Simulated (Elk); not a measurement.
# Ni L3-edge absorption of NiH

```
Ni H
1.0
     0.00000    1.83867    1.83867
     1.83867    0.00000    1.83867
     1.83867    1.83867    0.00000
Ni H
1 1
Direct
  0.00000 0.00000 0.00000
  0.50000 0.50000 0.50000
```

Atom numbers follow the list: Ni1, H2.

Conventional cell: a = 3.677 Å, b = 3.677 Å, c = 3.677 Å, α = 90.00°, β = 90.00°, γ = 90.00°. Around Ni (atom 1) lie 6 H at 1.84 Å. H (atom 2) has 6 Ni at 1.84 Å as nearest neighbours.

Structure from Materials Project entry mp-24719 (possibly hypothetical), not relaxed further.

Spin polarisation is left out, and whether a magnetic state lies lower isn't shown here.

Theory: DFT, PBE, all-electron APW+lo, Dirac cores, scalar-relativistic bands with second-variational spin-orbit coupling (Elk 11.2.3 with local patches).

Numerical set-up: a Γ-centred 15×15×15 k mesh, Fermi–Dirac smearing of 0.272 eV, R·Kmax = 8 on the mean sphere radius, lmax = 10, no spin polarisation; no run of a second program bears this one out, and levels, gaps and moments can depend on Elk's basis and start; second-variational spin–orbit splittings of p shells run somewhat low.

The Ni 2p shell is put among the bands by a local orbital, and Im ε is summed over dipole transitions between independent particles: no core hole and no many-body shifts, Lorentzian width 0.27 eV, then smoothed by a Gaussian of σ = 0.45 eV. The mean is that of the xx, yy and zz components. Energies count from the threshold (the core level to the lowest empty state), 831 eV on the Kohn–Sham scale; measured edges lie higher. Transitions from the deeper spin–orbit partner start 17.3 eV higher and lie outside the range shown. Heights depend on the basis, and the smearing of the occupations adds weight just under the threshold. Peak positions grow less certain, by 1 to 2 eV, past some 12 eV over an onset, and fine ripples come from the finite k mesh.

Intensity scaled to 100 at the maximum of the mean:

```
E − threshold (eV)  mean
              -1.4    26
              -0.7    65
               0.1    96
               0.8    96
               1.5    71
               2.3    48
               3.0    47
               3.8    81
               4.5    90
               5.3    73
               6.0    61
               6.8    52
               7.5    44
               8.3    40
               9.0    36
               9.7    33
              10.5    31
              11.2    30
              12.0    26
              12.7    24
              13.5    22
              14.2    19
              15.0    24
              15.7    28
```

(1) List the distinct peaks of the mean spectrum (prominence of 5 units or more within this range), on the full energy grid.

Answers

(1) 0.4 eV (100), 4.3 eV (92).

Timing: the Elk run behind this (2 atoms in its input) took 11 min on one thread (processor not recorded).
